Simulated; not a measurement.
Ti5Al2C3: computed properties

Level of theory: DFT PBEsol, scalar-relativistic, plane waves, PAW.

Settings: cutoff 420 eV, Γ-centred mesh 12×12×12 on the computed 10-atom cell, Gaussian smearing of 0.10 eV; no spin polarisation.

The structure is relaxed at this level of theory with its symmetry kept. Whether it is the stable form of this composition wasn't checked.

Symmetry: R-3m, No. 166, trigonal system. The conventional cell has a = 3.046 Å, b = 3.046 Å, c = 48.217 Å, α = 90.00°, β = 90.00°, γ = 120.00°. Around Ti (site symmetry -3m) lie 6 C at 2.18 Å. Around Ti (site symmetry 3m) lie 3 C at 2.06 Å. Around Ti (site symmetry 3m) lie 3 C at 2.09 Å. Al (site symmetry 3m) is surrounded by 6 Ti at 2.87 to 2.88 Å and 6 Al at 3.05 Å. C (site symmetry 3m) is surrounded by 6 Ti at 2.06 to 2.18 Å. C (site symmetry -3m) has 6 Ti at 2.09 Å as nearest neighbours.

```json
{"Volume per atom": "12.91 Å³", "Formation energy from the elements' standard states (uncorrected)": "-0.805 eV/atom", "Kohn–Sham band gap": "none (metal)", "Density of states at the Fermi level": "3.02 states/eV per cell", "Löwdin character within 0.5 eV of the Fermi level": "Ti 3d 80 %, Al 3p 10 %", "Bader charges (e)": "Ti (1 in the cell) 1.62, Ti (2 in the cell) 1.33, Ti (2 in the cell) 1.30, Al (2 in the cell) -0.66, C (2 in the cell) -1.82, C (1 in the cell) -1.93"}
```

Cost: 1 run of about 12 core-minutes, on Intel Xeon Processor @ 2.50GHz (Skylake/Cascade Lake) (shared hosts).